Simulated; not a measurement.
The system is MgNi3C.

```xyz
5
Lattice="3.8089 0.0000 0.0000 0.0000 3.8089 0.0000 0.0000 0.0000 3.8089" Properties=species:S:1:pos:R:3 pbc="T T T"
Ni    1.9044    1.9044    0.0000
Ni    1.9044    0.0000    1.9044
Ni    0.0000    1.9044    1.9044
Mg    0.0000    0.0000    0.0000
C     1.9044    1.9044    1.9044
```

* Program: an electronic-structure code
* Task: relaxation of cell and atoms
* Functional: revPBE
* Potentials or basis: built-in PAW
* Cutoff: 420 eV (not typed: the program's choice for these potentials)
* k mesh: 7 × 7 × 7
* Occupations: fermi-dirac, width 0.05 eV
* Spin: collinear spin, ferromagnetic start
* Starting moments: [1.0, 1.0, 1.0, 0.0, 0.0] μB

At the start: volume 11.05 Å³/atom.

Q: Where does the relaxation end?

A: It ends after 5 steps and the volume is 11.35 Å³/atom (+2.7 %); space group Pm-3m (No. 221, to 0.05 Å); moment 0.00 μB per cell.

The path:
```csv
step,energy change (eV),largest force (eV/Å),volume (Å³)
1,0.0000,0.0000,55.26
2,-0.0152,0.0000,56.00
3,-0.0198,0.0000,56.71
4,-0.0197,0.0000,56.74
5,-0.0211,0.0000,56.74
```

Final structure:
```yaml
crystal:
  lattice:
    - [3.84272, 0.00000, 0.00000]
    - [0.00000, 3.84272, 0.00000]
    - [0.00000, 0.00000, 3.84272]
  atoms:
    - { symbol: Ni, position: [0.50000, 0.50000, 0.00000] }
    - { symbol: Ni, position: [0.50000, 0.00000, 0.50000] }
    - { symbol: Ni, position: [0.00000, 0.50000, 0.50000] }
    - { symbol: Mg, position: [0.00000, 0.00000, 0.00000] }
    - { symbol: C, position: [0.50000, 0.50000, 0.50000] }
```

Caveat: the plane-wave basis is chosen anew once the cell has moved, so the energies of steps on either side of that aren't comparable; the PAW data sets come from PBE, with cores solved anew for the run's functional, which leaves a small shift of forces and pressure; the starting moments weren't kept.

Timing: the revPBE cell relaxation behind this (5 atoms in its input) took 7.4 s on 2 threads of AMD EPYC 9R45 (Zen 5), with a peak memory of 0.46 GiB. Command: `dft run input.yaml --threads 2 --pin off --max-ram 5632MiB --backend cpu --events-out ev --progress --plain --runs-dir out`. The host was shared, so the time is rough. The program was a development build.
